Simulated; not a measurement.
The crystal of IrO2 (P4_2/mnm), relaxed at this level, has 10.87 Å³/atom and no gap on the mesh:

```xyz
6
Lattice="4.5288 0.0000 0.0000 0.0000 4.5288 0.0000 0.0000 0.0000 3.1798" Properties=species:S:1:pos:R:3 pbc="T T T"
Ir    0.0000    0.0000    0.0000
Ir    2.2644    2.2644    1.5899
O     1.3968    1.3968    0.0000
O     0.8677    3.6612    1.5899
O     3.1321    3.1321    0.0000
O     3.6612    0.8677    1.5899
```

From a supercell of 24 atoms with 16 O sites, O atoms were taken out at random (neutral cells). Vacancies this close interact, so the results aren't those of isolated ones. Each cell was relaxed without symmetry on coarser meshes and computed once more; the crystal stands on its own mesh of 8×8×12. These are results of DFT PBE, scalar-relativistic, plane waves, PAW, not measurements.

Plane waves to 420 eV, a k mesh through Γ of 5×5×5 on the computed 23-atom cell and Gaussian smearing (0.10 eV); no spin polarisation.

Task: What do the vacancies cost, and what do they do to volume and gap?

Result: One draw a row:

```csv
atoms removed,"energy a vacancy, O at its standard state (eV)",cell volume / perfect,gap on mesh (eV),P (GPa),largest force (eV/Å)
1,3.32,0.984,0.00,0.0,0.07
3,3.06,0.934,0.00,0.3,0.40
4,3.02,0.926,0.00,-0.1,0.07
```

Spin-orbit coupling is left out, which matters for the bands of heavy elements.

Cost: 6 runs of about 30 core-minutes in all (earlier runs that led there not counted), on Intel Xeon Platinum 8259CL (Skylake/Cascade Lake) (shared hosts).